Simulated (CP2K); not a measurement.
## TiRu under changes of volume

One of the cells (14.425 Å³/atom); the others are scaled copies at fixed shape and fractional positions:

```
Ru Ti
1.0
     3.06700    0.00000    0.00000
     0.00000    3.06700    0.00000
     0.00000    0.00000    3.06700
Ru Ti
1 1
Direct
  0.00000 0.00000 0.00000
  0.50000 0.50000 0.50000
```

| Item | Value |
| --- | --- |
| Program | CP2K 2026.2 |
| Functional | LDA |
| Potentials or basis | GTH_POTENTIALS Ru GTH-PADE-q16, Ti GTH-PADE-q12; TZVP-MOLOPT-PBE-GTH basis |
| Density cutoff | 6123 eV |
| k mesh | 9 × 9 × 9 |
| Occupations | fermi-dirac, width 0.01 eV |
| Spin | no spin polarisation |

```csv
volume (Å³/atom),energy over the lowest point (meV/atom),pressure (GPa)
13.559,5.03,5.7
13.848,0.00,0.0
14.136,4.70,-5.1
14.425,18.13,-9.7
14.713,?,?
15.002,67.61,-17.5
15.290,102.11,-20.8
```

Q: What does the run at 14.713 Å³/atom give?

A: Energy over the lowest point 39.38 meV/atom; pressure -13.8 GPa.

Worked out: A Birch-Murnaghan fit of order 3 (a polynomial in V^(-2/3)) to the other rows has its minimum at 13.85 Å³/atom with B0 = V·E''(V) = 259 GPa and B' = 4.2. It gives 39.32 meV/atom at 14.713 Å³/atom, against the run's 39.38, and -dE/dV = -13.8 GPa, against -13.8.

Energies are extrapolated to zero smearing.

Caveats: the basis of atomic orbitals isn't converged, which shifts pressures, moduli and gaps.

Timing: 7 timed runs behind this (LDA single point; inputs of 2 atoms) took 93 s to 2.4 min of wall time each (median 1.9 min), on one thread of Intel Xeon Platinum 8375C (Ice Lake). Launch command: `OMP_NUM_THREADS=1 cp2k.psmp -i tiru_eos.inp -o tiru_eos.out`. The hosts were shared with other jobs, which can slow a run.
